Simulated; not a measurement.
A run of the program is set up as follows.

The input input.yaml:

```yaml
crystal:
  lattice:
    - [-2.4772904627, 2.4772904627, 3.6556712422]
    - [2.4772904627, -2.4772904627, 3.6556712422]
    - [2.4772904627, 2.4772904627, -3.6556712422]
  atoms:
    - { symbol: Si, position: [0.75, 0.25, 0.5] }
    - { symbol: Si, position: [0.0, 0.0, 0.0] }
    - { symbol: O, position: [0.875, 0.02821387, 0.65321387] }
    - { symbol: O, position: [0.77821387, 0.125, 0.15321387] }
    - { symbol: O, position: [0.97178613, 0.625, 0.84678613] }
    - { symbol: O, position: [0.375, 0.22178613, 0.34678613] }
hamiltonian:
  xc: r2scan
  pseudopotentials: { kind: paw }
kpoints:
  mp_grid: { grid: [8, 8, 8] }
scf:
  occupations: { method: fermi_dirac, width: 0.05 }
output:
  forces: true
  stress: true
  eigenvalues: true
relax:
  f_tol: 0.01
  max_steps: 40
  cell: { stress_tol: 0.05 }
```

Potentials or basis: built-in PAW.

Launch:

```bash
$ dft run input.yaml --threads 2 --pin off --max-ram 5632MiB --backend cpu --events-out ev --progress --plain --runs-dir out
```

Problem. What does it give for the band gap on the k mesh?

Solution. 6.55 eV, direct.

Final structure:
```yaml
crystal:
  lattice:
    - [-2.47704, 2.47704, 3.65618]
    - [2.47704, -2.47704, 3.65618]
    - [2.47704, 2.47704, -3.65618]
  atoms:
    - { symbol: Si, position: [0.75000, 0.25000, 0.50000] }
    - { symbol: Si, position: [0.00000, 0.00000, 0.00000] }
    - { symbol: O, position: [0.87500, 0.02816, 0.65316] }
    - { symbol: O, position: [0.77816, 0.12500, 0.15316] }
    - { symbol: O, position: [0.97184, 0.62500, 0.84684] }
    - { symbol: O, position: [0.37500, 0.22184, 0.34684] }
```

Caveat: the plane-wave basis is chosen anew once the cell has moved, so the energies of steps on either side of that aren't comparable. A k mesh can miss the band edges.

A run of the r2SCAN cell relaxation behind this (6 atoms in its input) took 42 s (wall time) on 2 threads of Arm Neoverse V1, with a peak memory of 0.62 GiB. The host was shared, so the time is rough. The program was a development build.
